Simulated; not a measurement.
**SCF questions for YB6**

We look at YB6: the coordinates of a database entry, unrelaxed (space group Pm-3m), with 7 atoms per cell. Forces or pressure are large there, so the entry is far from the computed equilibrium and may be faulty or of a sample under other conditions. Source: COD entry 5910044; it may be a high-temperature, high-pressure or metastable form.

```
Y B
1.0
     4.07000    0.00000    0.00000
     0.00000    4.07000    0.00000
     0.00000    0.00000    4.07000
Y B
1 6
Direct
  0.00000 0.00000 0.00000
  0.50000 0.50000 0.20700
  0.50000 0.50000 0.79300
  0.20700 0.50000 0.50000
  0.79300 0.50000 0.50000
  0.50000 0.20700 0.50000
  0.50000 0.79300 0.50000
```

Site labels below count the atoms in this order, from 1.

Level of theory: DFT, PBE, PAW, plane waves, scalar-relativistic (development build ahead of 0.2.0).

```json
{"Plane-wave cutoff": "420 eV", "k-point mesh": "6×6×6 (Γ-centred)", "Occupations": "Fermi–Dirac smearing, 0.1 eV", "Spin": "off"}
```

The starting density is a sum of atomic densities corrected by a trained network, so it is already close to self-consistency.

Default run: converged in 6 iterations, with no gap on the k-mesh. The search for lower states is off, and runs that name a mixer don't switch to direct minimisation.

What happens with linear mixing, β 0.2, Kerker (limit 100 iterations)?

Converged in 43 iterations: the same free energy.

Change to cold smearing, width 0.05 eV (limit 100 iterations). Does it converge, and to what?

Converged in 6 iterations: free energy shifted by +2.2 meV/atom, zero-width estimate shifted by +0.2 meV/atom, forces change by up to 0.005 eV/Å, pressure 6.6 GPa against 6.7.

What happens with k-point mesh 3x3x3 (limit 100 iterations)?

Converged in 6 iterations: free energy shifted by +14.7 meV/atom, forces change by up to 0.300 eV/Å, pressure 7.3 GPa against 6.7.

Outcome with linear mixing, β 1.0, Kerker (limit 100 iterations)?

Converged in 7 iterations: the same free energy.

Rank these settings by the iterations they needed, fewest first.
A. linear mixing, β 0.2, Kerker
B. Broyden, β 0.5, preconditioner Kerker
C. linear mixing, β 1.0, Kerker

B (6), C (7), A (43).

Timing: 6 timed runs behind this (inputs of 7 atoms) took 0.29 to 1.3 s of wall time each (median 0.51 s), on 2 threads of Intel Xeon 6975P-C (Granite Rapids). Launch command: `dft run input.yaml --threads 2 --pin off --max-ram 5120MiB --backend cpu --events-out ev --progress --plain --runs-dir out`. The hosts were shared with other jobs, which can slow a run.
